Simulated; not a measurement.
## Ba: the effect of functional

Ba, a slab with vacuum:

```
CELL_PARAMETERS angstrom
3.91000 0.00000 0.00000
-1.95500 3.65000 0.00000
0.00000 0.00000 20.70000
ATOMIC_POSITIONS crystal
Ba 0.00000 0.00000 0.36232
Ba 0.00000 0.00000 0.63768
```

Alike in all runs:

* Program: an electronic-structure code
* Task: work function
* Potentials or basis: all-electron LAPW, scalar-relativistic
* Basis error allowed: 0.001 eV/atom
* k mesh: 8 × 8 × 1
* Occupations: fermi-dirac, width 0.05 eV
* Spin: no spin polarisation

Problem. One run gave: largest force 0.21 eV/Å; work function 2.65 eV. Which functional did it use?
A. LDA
B. r2SCAN
C. RPBE
D. PBEsol
E. revPBE

Solution. A.

```tsv
functional	cutoff	largest force (eV/Å)	work function (eV)
PBE	96 eV (chosen from the basis error)	0.19	2.51
LDA	96 eV (chosen from the basis error)	0.21	2.65
PBEsol	96 eV (chosen from the basis error)	0.20	2.55
RPBE	97 eV (chosen from the basis error)	0.18	2.42
revPBE	96 eV (chosen from the basis error)	0.18	2.42
r2SCAN	96 eV (chosen from the basis error)	0.19	2.58
```

Time and hardware: 6 timed runs behind this took 10 to 15 s of wall time each (median 12 s), on 4 threads of Arm Neoverse N1. Launch command: `dft run input.yaml --threads 4 --pin off --max-ram 12288MiB --backend cpu --events-out ev --progress --plain --runs-dir out`. The hosts were shared with other jobs. The program was a development build.
